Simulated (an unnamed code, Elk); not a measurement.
**CsCl at several volumes, all electrons**

```yaml
crystal:
  lattice:
    - [0.00000, 3.51000, 3.51000]
    - [3.51000, 0.00000, 3.51000]
    - [3.51000, 3.51000, 0.00000]
  atoms:
    - { symbol: Cs, position: [0.00000, 0.00000, 0.00000] }
    - { symbol: Cl, position: [0.50000, 0.50000, 0.50000] }
```

Atom numbers follow the list: Cs1, Cl2.

The cell is COD entry 9008620, as deposited and not checked against the literature; nothing was relaxed.

No spin–orbit coupling, which matters for the heavy atoms here.

The calculation used Elk 11.2.3 with local patches, DFT, PBE, all-electron APW+lo, Dirac cores, scalar-relativistic bands.

The runs use a Γ-centred 7×7×7 k mesh, Fermi–Dirac smearing of 0.0272 eV, R·Kmax = 8 on the mean sphere radius, lmax = 10, no spin polarisation; Elk's stock basis has no local orbital for empty d or f shells, so empty levels can lie too high; the unnamed code's LAPW agrees with Elk's plain run of this crystal within 0.15 eV in the gap (where the two part, Elk's levels and gaps are left out).

Sphere radii are held at Cs 2.80, Cl 2.20 bohr in all runs.

| run | gap on the k mesh (eV) | sphere charge Cs1 (e) | sphere charge Cl2 (e) |
| --- | --- | --- | --- |
| V/V(cell) = 0.96 | 5.04 | 53.033 | 15.676 |
| V/V(cell) = 0.98 | 4.99 | 53.029 | 15.673 |
| V/V(cell) = 1 | 4.93 | 53.025 | 15.669 |
| V/V(cell) = 1.02 | 4.88 | 53.022 | 15.666 |

Wall times with 2 atoms in the input: unnamed code, 5.9 s, on one thread of Arm Neoverse N1 (where recorded). The times give a sense of scale. Some hosts were shared, so the times are rough. The unnamed code was a development build.
